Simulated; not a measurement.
**RbSb2PO8, one structure, two calculations**

Cell: a Materials Project structure (computed, not necessarily an observed phase), taken as it stands.

Space group Cc (No. 9); a = 12.6850, b = 7.2300, c = 15.2659 Å, β = 96.58°.

| site | Wyckoff | site symmetry | x | y | z |
| --- | --- | --- | --- | --- | --- |
| Rb1 | 4a | 1 | 0.1980 | 0.8793 | 0.9204 |
| Rb3 | 4a | 1 | 0.1396 | 0.8804 | 0.6469 |
| Sb5 | 4a | 1 | 0.4160 | 0.6272 | 0.7854 |
| Sb7 | 4a | 1 | 0.4901 | 0.8677 | 0.5954 |
| Sb9 | 4a | 1 | 0.4187 | 0.1273 | 0.7786 |
| Sb11 | 4a | 1 | 0.8437 | 0.8685 | 0.9685 |
| P13 | 4a | 1 | 0.7676 | 0.8876 | 0.6380 |
| P15 | 4a | 1 | 0.5667 | 0.8885 | 0.9257 |
| O17 | 4a | 1 | 0.5559 | 0.9516 | 0.3573 |
| O19 | 4a | 1 | 0.5059 | 0.6831 | 0.6919 |
| O21 | 4a | 1 | 0.3298 | 0.1796 | 0.8736 |
| O23 | 4a | 1 | 0.5382 | 0.7003 | 0.8801 |
| O25 | 4a | 1 | 0.3521 | 0.8781 | 0.7796 |
| O27 | 4a | 1 | 0.4956 | 0.9228 | 0.0002 |
| O29 | 4a | 1 | 0.6521 | 0.8658 | 0.5961 |
| O31 | 4a | 1 | 0.7798 | 0.9483 | 0.2044 |
| O33 | 4a | 1 | 0.3346 | 0.8327 | 0.5592 |
| O35 | 4a | 1 | 0.4831 | 0.3782 | 0.7851 |
| O37 | 4a | 1 | 0.6824 | 0.8701 | 0.9684 |
| O39 | 4a | 1 | 0.2951 | 0.2011 | 0.6857 |
| O41 | 4a | 1 | 0.4987 | 0.3356 | 0.0055 |
| O43 | 4a | 1 | 0.8337 | 0.9242 | 0.3855 |
| O45 | 4a | 1 | 0.4975 | 0.0799 | 0.6757 |
| O47 | 4a | 1 | 0.8392 | 0.9190 | 0.5634 |

One atom of each set is listed; the run and its k-mesh use a cell of 48 atoms with edges of 7.30, 7.30, 15.27 Å.

First run. The numbers come from a DFT calculation (PBE, plane waves and PAW, scalar-relativistic, 420 eV cutoff, Γ-centred 4×4×2 k-points, Fermi–Dirac smearing 0.02 eV).

```
site  V_zz (10²¹ V/m²)     η
 Rb1              5.75  0.68
 Rb3              5.97  0.70
 Sb5             16.86  0.31
 Sb7            -12.70  0.33
 Sb9             16.39  0.29
Sb11            -12.68  0.29
 P13              1.05  0.87
 P15              0.99  0.98
 O19             13.10  0.62
 O23             11.33  0.55
 O27             11.71  0.41
 O29             13.10  0.25
 O39             11.27  0.55
 O47             11.63  0.44
```

Second run. The same atoms and settings, except that the functional is r2SCAN and the cutoff is 500 eV.

(1) Given the first result, estimate the second.

Answers

(1) 

| site | V_zz | η | change of V_zz |
| --- | --- | --- | --- |
| Rb1 | 5.93 | 0.69 | +0.18 |
| Rb3 | 6.17 | 0.71 | +0.20 |
| Sb5 | 17.44 | 0.29 | +0.58 |
| Sb7 | -12.95 | 0.31 | -0.25 |
| Sb9 | 16.98 | 0.27 | +0.59 |
| Sb11 | -12.94 | 0.27 | -0.26 |
| P13 | 1.07 | 0.85 | +0.02 |
| P15 | -0.99 | 1.00 | – |
| O19 | 13.08 | 0.61 | -0.02 |
| O23 | 11.48 | 0.55 | +0.15 |
| O27 | 11.88 | 0.41 | +0.17 |
| O29 | 13.29 | 0.25 | +0.19 |
| O39 | 11.41 | 0.55 | +0.14 |
| O47 | 11.81 | 0.44 | +0.18 |

The largest change of V_zz along a kept axis is on Sb9, from 16.39 to 16.98. In per cent, |V_zz| changes by +3 on Rb, +2 to +4 on Sb, +2 on P, 0 to +2 on O (all sites that start above 0.5, bar those whose gradient vanishes or changes sign or whose main axis turns by over 40°). On P15 the largest principal value lies along another axis in the second run, so the two V_zz can't be compared directly. The table leaves out 10 of the 24 sites, with |V_zz| up to 13.64; their tensors move by 0.21 at most along any direction. The statements above cover all sites.

Without spin–orbit coupling (the program notes it for Rb and Sb) the gradients can shift by some per cent, and by up to a factor of two, as the program warns. With these PAW files V_zz is typically within 2 to 3 % of all-electron values, but misses above 10 % occur on Sb.
For the second run: At this cell the r2SCAN pressure is -6 GPa, so with r2SCAN the cell would shrink if it were relaxed. The entry's cell may itself be off. The largest force is 0.7 eV/Å, so the atoms aren't at the calculated equilibrium and relaxing them would move these values.

Timing: of two timed runs behind this (inputs of 48 atoms), the shorter needed 16 min of wall time and the longer 37 min, on one thread of Arm Neoverse N1. Launch command: `dft run input.yaml --threads 1 --pin off --max-ram 3072MiB --backend cpu --events-out ev --progress --plain --runs-dir out`. The hosts were shared, so the times are rough. The program was a development build.
